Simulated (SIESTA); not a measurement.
ZrO2:

```
Zr O
1.0
    -2.00760    2.00760    5.34589
     2.00760   -2.00760    5.34589
     2.00760    2.00760   -5.34589
Zr O
2 4
Direct
  0.75000 0.25000 0.50000
  0.00000 0.00000 0.00000
  0.54839 0.04839 0.50000
  0.95161 0.45161 0.50000
  0.20161 0.20161 0.00000
  0.79839 0.79839 0.00000
```

Measurements of this composition are mostly on another form, of space group No. 14.

Base run:

| Item | Value |
| --- | --- |
| Program | SIESTA 5.4.2 |
| Functional | PBEsol |
| Potentials or basis | PseudoDojo 0.4 standard (PBEsol files) |
| Basis | DZP (energy shift 0.003 Ry; two zetas on semicore shells) |
| Grid cutoff | 800 Ry |
| Energy shift | 0.003 Ry |
| k mesh | 9 × 9 × 9 |
| Occupations | fermi-dirac, width 0.05 eV |
| Spin | no spin polarisation |

Its results: band gap on the k mesh 3.61 eV, indirect (least direct gap 3.82 eV); pressure 3.2 GPa; largest force 0.008 eV/Å.

**Question.** The run is repeated on the same cell with these changes: functional from PBEsol to LDA; potentials or basis from PseudoDojo 0.4 standard (PBEsol files) to PseudoDojo 0.4 standard (LDA files). What comes out?

**Answer.** Band gap on the k mesh 3.58 eV, indirect (least direct gap 3.80 eV); pressure -0.6 GPa; largest force 0.082 eV/Å.

Caveats: the basis of atomic orbitals isn't converged, which shifts pressures, moduli and gaps.

Not every run made on this cell is shown here.

Wall times with 6 atoms in the input: LDA band structure, 2.4 min; PBEsol band structure, 2.5 min. They ran on one thread of Arm Neoverse V2. Launch command of the longer: `siesta < ZrO2.fdf > ZrO2.out 2>&1`. This isn't a like-for-like benchmark. The hosts were shared with other jobs, which can slow a run.
